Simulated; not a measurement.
A run of the program:

File input.yaml:

```yaml
crystal:
  lattice:
    - [0.0, 3.2825, 3.2825]
    - [3.2825, 0.0, 3.2825]
    - [3.2825, 3.2825, 0.0]
  atoms:
    - { symbol: Bi, position: [0.5, 0.5, 0.5] }
    - { symbol: La, position: [0.0, 0.0, 0.0] }
hamiltonian:
  xc: pbesol
  pseudopotentials: { kind: paw }
kpoints:
  mp_grid: { grid: [7, 7, 7] }
  band_path:
    path:
      - [[0.0, 0.0, 0.0], [0.5, 0.0, 0.5], [0.5, 0.25, 0.75], [0.375, 0.375, 0.75], [0.0, 0.0, 0.0], [0.5, 0.5, 0.5], [0.625, 0.25, 0.625], [0.5, 0.25, 0.75], [0.5, 0.5, 0.5], [0.375, 0.375, 0.75]]
      - [[0.625, 0.25, 0.625], [0.5, 0.0, 0.5]]
    npoints: 14
scf:
  occupations: { method: fermi_dirac, width: 0.05 }
  n_extra_bands: 6
output:
  forces: true
  stress: true
  eigenvalues: true
  fatbands: true
  write_density: true
  write_potential: true
  elf: true
  volumetric_format: npy
```

Potentials or basis: built-in PAW.

The run is started by

```bash
$ dft run input.yaml --threads 2 --pin off --max-ram 5632MiB --backend cpu --events-out ev --progress --plain --runs-dir out
```

Hardware: 2 threads of Arm Neoverse V2, on a shared host.

Q: How long does it take, and how much memory?

A: Run time: 4.6 s on 2 threads of Arm Neoverse V2, on a shared host, peak memory 0.38 GiB. Counts: scf iterations 6, plane waves 1411, k points 20, bands 19.
